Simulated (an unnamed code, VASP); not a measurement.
This is a calculation of PtS2 for VASP 6.6.1.

POSCAR

```
PtS2
1.0
    3.5432000000      0.0000000000      0.0000000000
   -1.7716000000      3.0685012107      0.0000000000
    0.0000000000      0.0000000000      5.0388000000
Pt S
1 2
Direct
    0.0000000000      0.0000000000      0.0000000000
    0.6666666667      0.3333333333      0.7730000000
    0.3333333333      0.6666666667      0.2270000000
```

Contents of INCAR.step1:

```
SYSTEM = PtS2
  PREC = Accurate
  ENCUT = 520
  EDIFF = 1E-5
  ISMEAR = -1
  SIGMA = 0.05
  LREAL = .False.
  LASPH = .True.
  NELM = 60
  ALGO = Normal
  ISIF = 2
  LWAVE = .True.
  LCHARG = .False.
  LMAXMIX = 4
  NBANDS = 18
  GGA = PE
```

File INCAR.step2:

```
SYSTEM = PtS2
  PREC = Accurate
  ENCUT = 520
  EDIFF = 1E-7
  ISMEAR = -1
  SIGMA = 0.05
  LREAL = .False.
  LASPH = .True.
  NELM = 60
  ALGO = Normal
  ISIF = 2
  LWAVE = .False.
  LCHARG = .False.
  LMAXMIX = 4
  METAGGA = R2SCAN
  LHFCALC = .True.
  AEXX = 0.25
  LMIXTAU = .True.
  PRECFOCK = Fast
  HFRCUT = -1
  NBANDS = 18
  ISTART = 1
```

Contents of KPOINTS:

```
regular mesh
0
Gamma
  5 5 3
  0 0 0
```

File KPOINTS_OPT:

```
path GMKGALHA,LM,KH
12
line-mode
reciprocal
 0.0000000000  0.0000000000  0.0000000000  G
 0.5000000000  0.0000000000  0.0000000000  M

 0.5000000000  0.0000000000  0.0000000000  M
 0.3333333333  0.3333333333  0.0000000000  K

 0.3333333333  0.3333333333  0.0000000000  K
 0.0000000000  0.0000000000  0.0000000000  G

 0.0000000000  0.0000000000  0.0000000000  G
 0.0000000000  0.0000000000  0.5000000000  A

 0.0000000000  0.0000000000  0.5000000000  A
 0.5000000000  0.0000000000  0.5000000000  L

 0.5000000000  0.0000000000  0.5000000000  L
 0.3333333333  0.3333333333  0.5000000000  H

 0.3333333333  0.3333333333  0.5000000000  H
 0.0000000000  0.0000000000  0.5000000000  A

 0.5000000000  0.0000000000  0.5000000000  L
 0.5000000000  0.0000000000  0.0000000000  M

 0.3333333333  0.3333333333  0.0000000000  K
 0.3333333333  0.3333333333  0.5000000000  H
```

Potentials or basis: VASP PAW PBE potentials, release 64 (Pt, S).

The run is started by

```console
$ cat potpaw_PBE.64/Pt/POTCAR potpaw_PBE.64/S/POTCAR > POTCAR
$ cp INCAR.step1 INCAR
$ mpirun -np 1 vasp_std > vasp.out
$ cp INCAR.step2 INCAR
$ mpirun -np 1 vasp_std > vasp.out
```

Q: Translate it to the unnamed code. Potentials there: unnamed-code PAW.

A: As run (the cutoff follows the program's own potentials):

The input input.yaml:

```yaml
crystal:
  lattice:
    - [3.5432, 0.0, 0.0]
    - [-1.7716, 3.0685012107, 0.0]
    - [0.0, 0.0, 5.0388]
  atoms:
    - { symbol: Pt, position: [0.0, 0.0, 0.0] }
    - { symbol: S, position: [0.6666666667, 0.3333333333, 0.773] }
    - { symbol: S, position: [0.3333333333, 0.6666666667, 0.227] }
hamiltonian:
  xc: r2scan0
  pseudopotentials: { kind: paw }
kpoints:
  mp_grid: { grid: [5, 5, 3] }
  band_path:
    path:
      - [[0.0, 0.0, 0.0], [0.5, 0.0, 0.0], [0.3333333333, 0.3333333333, 0.0], [0.0, 0.0, 0.0], [0.0, 0.0, 0.5], [0.5, 0.0, 0.5], [0.3333333333, 0.3333333333, 0.5], [0.0, 0.0, 0.5]]
      - [[0.5, 0.0, 0.5], [0.5, 0.0, 0.0]]
      - [[0.3333333333, 0.3333333333, 0.0], [0.3333333333, 0.3333333333, 0.5]]
    npoints: 4
scf:
  occupations: { method: fermi_dirac, width: 0.05 }
  n_extra_bands: 7
output:
  forces: true
  stress: true
  eigenvalues: true
  fatbands: false
```

Potentials or basis: unnamed-code PAW.

Launch:

```bash
$ dft run input.yaml --threads 2 --pin off --max-ram 5632MiB --backend cpu --events-out ev --progress --plain --runs-dir out
```

Both were run:

|  | VASP | unnamed code | unnamed code less VASP |
| --- | --- | --- | --- |
| gap on the k mesh at the Fermi level (eV) | 2.63 | 2.69 | +0.061 |
| least direct gap on the mesh (eV) | 2.95 | 2.98 | +0.028 |
| gap along the band path (eV) | 2.33 | 2.47 | +0.137 |
| pressure (GPa) | 5.4 | 5.7 | +0.25 |
| largest component of the traceless stress (GPa) | 1.77 | 1.74 | -0.028 |
| rms of the force components (eV/Å) | 0.414 | 0.423 | +0.0084 |

Atom by atom the forces differ by 0.008 eV/Å (rms over components). The two sets of potentials don't hold the same shells in valence.

Caveats: spin-orbit coupling is left out, which moves the levels of the heavy elements; the PAW data sets were made with another functional, which shifts forces and pressure a little (VASP); the mesh misses the band edges, which the band path finds closer together (VASP); the k mesh misses the band edges, so the gap on the mesh is wider than the one along the path (unnamed code); the PAW data sets come from PBE, with cores solved anew for the run's functional, which leaves a small shift of forces and pressure (unnamed code); the thresholds are loose for stress (unnamed code).

Run times:

|  | VASP | unnamed code |
| --- | --- | --- |
| wall time | not given | 46 s |
| run on | 1 core | 2 threads |
| processor | AMD EPYC 9R45 (Zen 5) | AMD EPYC 7R13 (Zen 3) |
| GPUs | none | 1 NVIDIA H100 GPU |
| launch command | `mpirun -np 1 vasp_std > vasp.out` | not recorded |

Each run was timed once on a shared host, so it is rough. A time includes anything else that the run computed. The unnamed code was a development build. These times show the scale of the cost.
